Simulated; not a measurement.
## Property card for In2SbAs

Theory: DFT PBEsol, scalar-relativistic, plane waves, PAW.

Cutoff 420 eV; k points 12×12×12 on the computed 4-atom cell (Γ-centred); Gaussian smearing, width 0.10 eV; no spin polarisation.

The structure is relaxed at this level of theory with its symmetry kept. Whether it is the stable form of this composition wasn't checked.

```xyz
4
Lattice="2.2289 1.2868 7.2907 -2.2289 1.2868 7.2907 0.0000 -2.5737 7.2907" Properties=species:S:1:pos:R:3 pbc="T T T"
In    0.0000    0.0000   21.7639
In    0.0000    0.0000   11.0386
Sb    0.0000    0.0000    8.2172
As    0.0000    0.0000   19.1286
```

```json
{
  "Space group": "R3m (No. 160)",
  "Volume per atom": "31.37 Å³",
  "Formation energy from the elements' standard states (uncorrected)": "-0.114 eV/atom",
  "Kohn–Sham band gap": "none (metal)",
  "Density of states at the Fermi level": "0.05 states/eV per cell (so small that it hangs on the mesh: a semimetal, or crossings between mesh points)",
  "Löwdin character within 0.5 eV of the Fermi level": "Sb 5p 46 %, In 5p 20 %, As 4p 19 %, In 5s 9 %",
  "Bader charges (e)": "In (1 in the cell) 0.47, In (1 in the cell) 0.64, Sb (1 in the cell) -0.44, As (1 in the cell) -0.68"
}
```

Spin-orbit coupling is left out, which matters for the bands of heavy elements.

Cost: 4 timed runs behind this took 4.8 s to 6.2 min of wall time each, on 1 to 4 threads of Arm Neoverse V2 (where recorded). Among them: PBEsol single point, 6.2 min on one thread. Launch command of the longest: `dft run input.yaml --threads 1 --pin off --max-ram 2560MiB --backend cpu --events-out ev --progress --plain --runs-dir out`. Some hosts were shared with other jobs. The program was a development build.
